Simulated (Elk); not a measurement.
# Si2Mo (I4/mmm) in Elk: equation of state

How stiff is Si2Mo in PBEsol, and what volume does it want? The cell is scaled to several volumes.

All numbers are computed with Elk 11.2.3 (patched build); they aren't measurements. Logs are shortened: lines on timing, memory, paths and dates and some standing lists are left out, and cuts for length are marked.

**1. Starting point**

It takes space group I4/mmm (No. 139, tetragonal). Conventional cell: a = 3.200 Å, b = 3.200 Å, c = 7.861 Å, α = 90.00°, β = 90.00°, γ = 90.00°. Mo (site symmetry 4/mmm) is surrounded by 10 Si at 2.62 Å. Si (site symmetry 4mm) is surrounded by 5 Si at 2.61 to 2.63 Å and 5 Mo at 2.62 Å.

**2. Equation of state, PBEsol, 12.61 Å³/atom (volume scaled by 0.94)**

Input file elk.in:

```
tasks
  0

xctype
  22

rgkmax
  10.0

gmaxvr
  20.0

lmaxapw
  10

lmaxo
  10

nrmtscf
  1.5

nxlo
  2

lorbcnd
  .true.

nempty
  8

epspot
  1e-06

epsengy
  1e-05

maxscl
  120

stype
  3

swidth
  0.001837466

tforce
  .true.

sppath
  './'

avec
  -2.96183913745 2.96183913745 7.27594295629
  2.96183913745 -2.96183913745 7.27594295629
  2.96183913745 2.96183913745 -7.27594295629

atoms
  2
  'Mo.in'
  1
  0.0000000000 0.0000000000 0.0000000000   0.000 0.000 0.000
  'Si.in'
  2
  0.6670000000 0.6670000000 0.0000000000   0.000 0.000 0.000
  0.3330000000 0.3330000000 0.0000000000   0.000 0.000 0.000

ngridk
  12 12 12
```

Input file Mo.in:

```
 'Mo'                                       : spsymb
 'molybdenum'                               : spname
  -42.0000                                  : spzn
   174887.9214                              : spmass
  0.308607E-06    2.5100    48.6428    600    : rminsp, rmt, rmaxsp, nrmt
  15                                        : nstsp
   1   0   1   2.00000  T                   : nsp, lsp, ksp, occsp, spcore
   2   0   1   2.00000  T
   2   1   1   2.00000  T
   2   1   2   4.00000  T
   3   0   1   2.00000  T
   3   1   1   2.00000  T
   3   1   2   4.00000  T
   3   2   2   4.00000  T
   3   2   3   6.00000  T
   4   0   1   2.00000  F
   4   1   1   2.00000  F
   4   1   2   4.00000  F
   4   2   2   3.00000  F
   4   2   3   2.00000  F
   5   0   1   1.00000  F
   1                                        : apword
    0.1500   0  F                           : apwe0, apwdm, apwve
   0                                        : nlx
   6                                        : nlorb
   0   2                                    : lorbl, lorbord
    0.1500   0  F                           : lorbe0, lorbdm, lorbve
    0.1500   1  F
   1   2                                    : lorbl, lorbord
    0.1500   0  F                           : lorbe0, lorbdm, lorbve
    0.1500   1  F
   2   2                                    : lorbl, lorbord
    0.1500   0  F                           : lorbe0, lorbdm, lorbve
    0.1500   1  F
   0   2                                    : lorbl, lorbord
    0.1500   0  F                           : lorbe0, lorbdm, lorbve
   -2.3643   0  T
   1   2                                    : lorbl, lorbord
    0.1500   0  F                           : lorbe0, lorbdm, lorbve
   -1.3863   0  T
   2   2                                    : lorbl, lorbord
    0.1500   0  F                           : lorbe0, lorbdm, lorbve
   -0.1404   0  T
```

Input file Si.in:

```
 'Si'                                       : spsymb
 'silicon'                                  : spname
  -14.0000                                  : spzn
   51196.73458                              : spmass
  0.534522E-06    2.1200    46.0261    400    : rminsp, rmt, rmaxsp, nrmt
   7                                        : nstsp
   1   0   1   2.00000  T                   : nsp, lsp, ksp, occsp, spcore
   2   0   1   2.00000  T
   2   1   1   2.00000  T
   2   1   2   4.00000  T
   3   0   1   2.00000  F
   3   1   1   1.00000  F
   3   1   2   1.00000  F
   1                                        : apword
    0.1500   0  F                           : apwe0, apwdm, apwve
   0                                        : nlx
  3    : nlorb
   0   2                                    : lorbl, lorbord
    0.1500   0  F                           : lorbe0, lorbdm, lorbve
    0.1500   1  F
   1   2                                    : lorbl, lorbord
    0.1500   0  F                           : lorbe0, lorbdm, lorbve
    0.1500   1  F
   2   2
    0.3000   0  F
    0.3000   1  F
```

Potentials or basis: APW+lo converged.

The run is started by

```console
> OMP_NUM_THREADS=4 elk
```

INFO.OUT:

```text
┌─────────────────────────┐
│ Elk code version 11.2.3 │
└─────────────────────────┘

All units are atomic (Hartree, Bohr, etc.)

┌─────────────────────────────────────────────────┐
│ Ground-state run starting from atomic densities │
└─────────────────────────────────────────────────┘

Lattice vectors :
  -2.961839137       2.961839137       7.275942956
   2.961839137      -2.961839137       7.275942956
   2.961839137       2.961839137      -7.275942956

Reciprocal lattice vectors :
 -0.3037655863E-16   1.060689831      0.4317780764
   1.060689831     -0.3037655863E-16  0.4317780764
   1.060689831       1.060689831      0.2010561213E-16

Unit cell volume      :    255.3125786
Brillouin zone volume :   0.9715550044

Muffin-tin inner radius fraction :   0.1000000000E-01

Nuclei treated as point charges

Species : 1 (Mo)
 parameters loaded from : Mo.in
 name : molybdenum
 nuclear charge    :   -42.00000000
 electronic charge :    42.00000000
 atomic mass :    174887.9214
 muffin-tin radius :    2.510000000
 number of radial points in muffin-tin :    897
 inner part over the whole radius :   0.9978208850E-02
 number on inner part of muffin-tin    :    644
 approximate nuclear radius :   0.8334154960E-04
 number of mesh points to nuclear radius :    331
 atomic positions (lattice), magnetic fields (Cartesian) :
  1 :   0.00000000  0.00000000  0.00000000    0.00000000  0.00000000  0.00000000

Species : 2 (Si)
 parameters loaded from : Si.in
 name : silicon
 nuclear charge    :   -14.00000000
 electronic charge :    14.00000000
 atomic mass :    51196.73458
 muffin-tin radius :    2.120000000
 number of radial points in muffin-tin :    597
 inner part over the whole radius :   0.9988214693E-02
 number on inner part of muffin-tin    :    421
 approximate nuclear radius :   0.5963282101E-04
 number of mesh points to nuclear radius :    197
 atomic positions (lattice), magnetic fields (Cartesian) :
  1 :  -0.33300000 -0.33300000  0.00000000    0.00000000  0.00000000  0.00000000
  2 :   0.33300000  0.33300000  0.00000000    0.00000000  0.00000000  0.00000000

Total number of atoms per unit cell :    3
Total muffin-tin volume :    146.0610494
 ratio of muffin-tin to unit cell volume :   0.5720871653

Spin treatment :
 spin-unpolarised

Number of Bravais lattice symmetries :   16
Number of crystal symmetries         :   16
Crystal has inversion symmetry
Real symmetric eigensolver will be used

k-point grid :     12    12    12
k-point offset :    0.000000000       0.000000000       0.000000000
k-point set is reduced with full crystal symmetry group
Total number of k-points :      163

Muffin-tin radius times maximum |G+k| :    10.00000000
 using average radius
Maximum |G+k| for APW functions       :    4.444444444
Maximum (1/2)|G+k|²                   :    9.876543210
Maximum |G| for potential and density :    20.00000000
Constant for pseudocharge density :   13
 order of it for each species :   20  20
 order of it for pair densities of each species (exact exchange by exxq0 0: 24) :   20  17
Radial integration step length :    1

G-vector grid sizes :     54    54    54
Number of G-vectors :    34519

Maximum angular momentum used for
 APW functions            :   10
 outer part of muffin-tin :   10
 inner part of muffin-tin :    2

Total nuclear charge    :   -70.00000000
Total core charge       :    48.00000000
Total valence charge    :    22.00000000
Total excess charge     :    0.000000000
Total electronic charge :    70.00000000

Effective Wigner radius, rₛ :   0.9549087090

Number of empty states         :     24
Total number of valence states :     36
Total number of core states    :     48

Conduction state local-orbitals added automatically
Third-order local-orbitals added for an l without core states : F
Total number of local-orbitals :    447

Exchange-correlation functional :     22     0     0
 PBEsol, Phys. Rev. Lett. 100, 136406 (2008)
 gradient requirement :    1
 generalised gradient approximation (GGA)

Smearing type :    3
[... 16 lines left out ...]

Energies :
 Fermi                       :     0.35875877167061
 sum of occupied eigenvalues :     -2716.1148272168
 electron kinetic            :      4771.3083557243
 core electron kinetic       :      4668.3359289374
 Coulomb                     :     -9236.3886213232
 Coulomb potential           :     -7277.5007075184
 nuclear-nuclear             :     -623.01333891592
 electron-nuclear            :     -9963.5215073235
 Madelung                    :     -5597.6382675640
 xc potential                :     -209.92247542265
 exchange                    :     -158.53957800111
 correlation                 :     -3.8130370201124
 electron entropic           :    -0.73595946115734E-04
 total energy                :     -4627.4329542161

Density of states at Fermi energy :    5.971709475
 (states/Hartree/unit cell)

Estimated indirect band gap :   0.1932749507E-02
 from k-point 162 to k-point 144
Estimated direct band gap   :   0.1509499247E-01
 at k-point 155

Charges :
 core                        :    48.00000000
 valence                     :    22.00000000
 interstitial                :    5.201238947
 muffin-tins (core leakage)
  species : 1 (Mo)
   atom 1                    :    40.12358233     ( -0.4265004527E-06)
  species : 2 (Si)
   atom 1                    :    12.33758936     (  0.2196261708E-02)
   atom 2                    :    12.33758936     (  0.2196261708E-02)
 total in muffin-tins        :    64.79876105
 total calculated charge     :    69.99561378
 total charge                :    70.00000000
 error                       :   0.4386224190E-02

┌─────────────────┐
│ Loop number : 2 │
└─────────────────┘

Energies :
 Fermi                       :     0.35956462432148
 sum of occupied eigenvalues :     -2716.1324303594
 electron kinetic            :      4771.2313235144
 core electron kinetic       :      4668.1869679047
 Coulomb                     :     -9236.5242878184
 Coulomb potential           :     -7277.3231986432
 nuclear-nuclear             :     -623.01333891592
 electron-nuclear            :     -9963.9760451667
 Madelung                    :     -5597.8626884968
 xc potential                :     -210.04055523065
 exchange                    :     -158.54882645877
 correlation                 :     -3.8131688925950
 electron entropic           :    -0.70825528962057E-04
 total energy                :     -4627.6550304809

Density of states at Fermi energy :    5.773091886
 (states/Hartree/unit cell)

Estimated indirect band gap :   0.2004094285E-02
 from k-point 162 to k-point 144
Estimated direct band gap   :   0.1550475619E-01
 at k-point 155

Charges :
 core                        :    48.00000000
 valence                     :    22.00000000
 interstitial                :    5.194018131
 muffin-tins (core leakage)
  species : 1 (Mo)
   atom 1                    :    40.14293706     ( -0.4282728909E-06)
  species : 2 (Si)
   atom 1                    :    12.33152241     (  0.2195818368E-02)
   atom 2                    :    12.33152241     (  0.2195818368E-02)
 total in muffin-tins        :    64.80598187
 total calculated charge     :    69.99561465
 total charge                :    70.00000000
 error                       :   0.4385349430E-02

RMS change in Kohn-Sham potential (target) :   0.3384987903     (  0.1000000000E-05)
Absolute change in total energy (target)   :   0.2220762648     (  0.1000000000E-04)

[... 14 loops left out; their totals and residuals stand in TOTENERGY.OUT and RMSDVS.OUT ...]

┌──────────────────┐
│ Loop number : 17 │
└──────────────────┘

Energies :
 Fermi                       :     0.50564876812568
 sum of occupied eigenvalues :     -2708.4132071351
 electron kinetic            :      4776.6809270427
 core electron kinetic       :      4668.6546612431
 Coulomb                     :     -9240.5299066094
 Coulomb potential           :     -7271.7563692188
 nuclear-nuclear             :     -623.01333891592
 electron-nuclear            :     -9977.6714855744
 Madelung                    :     -5604.6517220000
 xc potential                :     -213.33776495903
 exchange                    :     -158.85797928035
 correlation                 :     -3.8164004948080
 electron entropic           :    -0.76399464084418E-04
 total energy                :     -4626.5234357413

Density of states at Fermi energy :    6.559542127
 (states/Hartree/unit cell)

Estimated indirect band gap :   0.4067956894E-02
 from k-point 157 to k-point 2
Estimated direct band gap   :   0.2084690979E-01
 at k-point 156

Charges :
 core                        :    48.00000000
 valence                     :    22.00000000
 interstitial                :    4.944777913
 muffin-tins (core leakage)
  species : 1 (Mo)
   atom 1                    :    40.67543576     ( -0.4769798849E-06)
  species : 2 (Si)
   atom 1                    :    12.18989316     (  0.2081050714E-02)
   atom 2                    :    12.18989316     (  0.2081050714E-02)
 total in muffin-tins        :    65.05522209
 total calculated charge     :    69.99584416
 total charge                :    70.00000000
 error                       :   0.4155836315E-02

RMS change in Kohn-Sham potential (target) :   0.4625951814E-08 (  0.1000000000E-05)
Absolute change in total energy (target)   :   0.4586853720E-05 (  0.1000000000E-04)

Convergence targets achieved

┌──────────────────┐
│ Loop number : 18 │
└──────────────────┘

Energies :
 Fermi                       :     0.50564876877823
 sum of occupied eigenvalues :     -2708.4132070012
 electron kinetic            :      4776.6809272706
 core electron kinetic       :      4668.6546615688
 Coulomb                     :     -9240.5299067239
 Coulomb potential           :     -7271.7563693408
 nuclear-nuclear             :     -623.01333891592
 electron-nuclear            :     -9977.6714856797
 Madelung                    :     -5604.6517220535
 xc potential                :     -213.33776493101
 exchange                    :     -158.85797928191
 correlation                 :     -3.8164004947736
 electron entropic           :    -0.76399463984845E-04
 total energy                :     -4626.5234356294

Density of states at Fermi energy :    6.559542103
 (states/Hartree/unit cell)

Estimated indirect band gap :   0.4067956949E-02
 from k-point 157 to k-point 2
Estimated direct band gap   :   0.2084690993E-01
 at k-point 156

Charges :
 core                        :    48.00000000
 valence                     :    22.00000000
 interstitial                :    4.944777911
 muffin-tins (core leakage)
  species : 1 (Mo)
   atom 1                    :    40.67543577     ( -0.4769810431E-06)
  species : 2 (Si)
   atom 1                    :    12.18989316     (  0.2081050705E-02)
   atom 2                    :    12.18989316     (  0.2081050705E-02)
 total in muffin-tins        :    65.05522209
 total calculated charge     :    69.99584416
 total charge                :    70.00000000
 error                       :   0.4155836296E-02

┌──────────────────────────────┐
│ Self-consistent loop stopped │
└──────────────────────────────┘

Warning : core states of species 2 leak from the muffin-tin :   0.2081050705E-02

Wrote STATE.OUT

Warning : forces can be off the total's slope at a low rgkmax or by a GGA

Forces :
 species :    1 (Mo)
  atom :    1
   Hellmann-Feynman          :     0.00000000   -0.00000000   -0.00000000
   IBS                       :    -0.00000000    0.00000000    0.00000000
   total force               :    -0.00000000   -0.00000000    0.00000000
   total magnitude           :     0.00000000
 species :    2 (Si)
  atom :    1
   Hellmann-Feynman          :     0.00000000   -0.00000000    0.01991224
   IBS                       :    -0.00000000    0.00000000   -0.02430146
   total force               :    -0.00000000    0.00000000   -0.00438923
   total magnitude           :     0.00438923
  atom :    2
   Hellmann-Feynman          :    -0.00000000    0.00000000   -0.01991224
   IBS                       :     0.00000000   -0.00000000    0.02430146
   total force               :     0.00000000   -0.00000000    0.00438923
   total magnitude           :     0.00438923
```

Wall time 4.5 min (4 threads of Arm Neoverse V1, shared host); peak memory 0.44 GiB.

What came out:

```
Free energy                          : -125894.1162 eV
Largest force                        : 0.226 eV/Å
Band gap on the k mesh               : none (metal or under the smearing width)
Density of states at the Fermi level : 0.24 states/eV per cell
```

Caveat: forces at this basis size can be off by some per cent; some core charge leaks from the spheres.

**3. Equation of state, PBEsol, 12.88 Å³/atom (volume scaled by 0.96)**

elk.in: that of step 2 with these lines changed.

```diff
@@ -52,5 +52,5 @@
 avec
-  -2.96183913745 2.96183913745 7.27594295629
-  2.96183913745 -2.96183913745 7.27594295629
-  2.96183913745 2.96183913745 -7.27594295629
+  -2.98269784692 2.98269784692 7.32718367952
+  2.98269784692 -2.98269784692 7.32718367952
+  2.98269784692 2.98269784692 -7.32718367952
```

Mo.in is that of step 2.

Si.in is that of step 2.

Potentials or basis: APW+lo converged.

The run is started by

```console
> OMP_NUM_THREADS=4 elk
```

Wall time 4.4 min (4 threads of Arm Neoverse V1, shared host); peak memory 0.45 GiB.

Results (log left out):

```yaml
Free_energy: -125894.1641 eV
Largest_force: 0.261 eV/Å
Band_gap_on_the_k_mesh: none (metal or under the smearing width)
Density_of_states_at_the_Fermi_level: 0.25 states/eV per cell
```

Caveat: forces at this basis size can be off by some per cent; some core charge leaks from the spheres.

**4. Equation of state, PBEsol, 13.15 Å³/atom (volume scaled by 0.98)**

elk.in: that of step 3 with these lines changed.

```diff
@@ -52,5 +52,5 @@
 avec
-  -2.98269784692 2.98269784692 7.32718367952
-  2.98269784692 -2.98269784692 7.32718367952
-  2.98269784692 2.98269784692 -7.32718367952
+  -3.00326882688 3.00326882688 7.37771757752
+  3.00326882688 -3.00326882688 7.37771757752
+  3.00326882688 3.00326882688 -7.37771757752
```

Mo.in is that of step 3.

Si.in is that of step 3.

The run is started by

```console
> OMP_NUM_THREADS=4 elk
```

It took 4.7 min on 4 threads of Arm Neoverse V1, shared host; peak memory 0.47 GiB.

The run converged. Its results:

| Quantity | Value |
| --- | --- |
| Free energy | -125894.1856 eV |
| Largest force | 0.294 eV/Å |
| Band gap on the k mesh | none (metal or under the smearing width) |
| Density of states at the Fermi level | 0.25 states/eV per cell |

Caveat: forces at this basis size can be off by some per cent; some core charge leaks from the spheres.

(Part 1 of 2 ends here.)
